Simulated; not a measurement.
SrFeO3:

```xyz
5
Lattice="3.8288 0.0000 0.0000 0.0000 3.8288 0.0000 0.0000 0.0000 3.8288" Properties=species:S:1:pos:R:3 pbc="T T T"
Sr    0.0000    0.0000    0.0000
Fe    1.9144    1.9144    1.9144
O     1.9144    1.9144    0.0000
O     1.9144    0.0000    1.9144
O     0.0000    1.9144    1.9144
```

The cell is a database's computed one.

Base run:

- Program: an electronic-structure code
- Functional: revPBE
- Potentials or basis: built-in PAW
- Cutoff: 420 eV (not typed: the program's choice for these potentials)
- k mesh: 5 × 5 × 5
- Occupations: fermi-dirac, width 0.05 eV
- Spin: collinear spin, ferromagnetic start
- Starting moments: [0.0, 3.0, 0.0, 0.0, 0.0] μB

Its results: band gap on the k mesh none (metal or under the smearing width); pressure 4.0 GPa; net moment 3.11 μB per cell; site moments Sr +0.01; Fe +2.47; O +0.11 μB.

Problem. The run is repeated on the same cell with these changes: functional from revPBE to BLYP. What comes out?

Solution. Band gap on the k mesh none (metal or under the smearing width); pressure 6.0 GPa; net moment 3.09 μB per cell; site moments Sr +0.01; Fe +2.42; O +0.13 μB.

Caveats: a cell with one magnetic atom can't hold antiferromagnetic order, which such compounds often take; semilocal functionals often make such compounds metallic where correlation or magnetic order opens a gap, which also shifts bond lengths; the PAW data sets come from PBE, with cores solved anew for the run's functional, which leaves a small shift of forces and pressure.

Wall times with 5 atoms in the input: BLYP band structure, 6.4 s; revPBE band structure, 8.8 s. They ran on 2 threads of Intel Xeon Platinum 8259CL (Skylake/Cascade Lake). Launch command: `dft run input.yaml --threads 2 --pin off --max-ram 5632MiB --backend cpu --events-out ev --progress --plain --runs-dir out`. Each time covers all that its run computed. The hosts were shared, so the times are rough. The program was a development build.
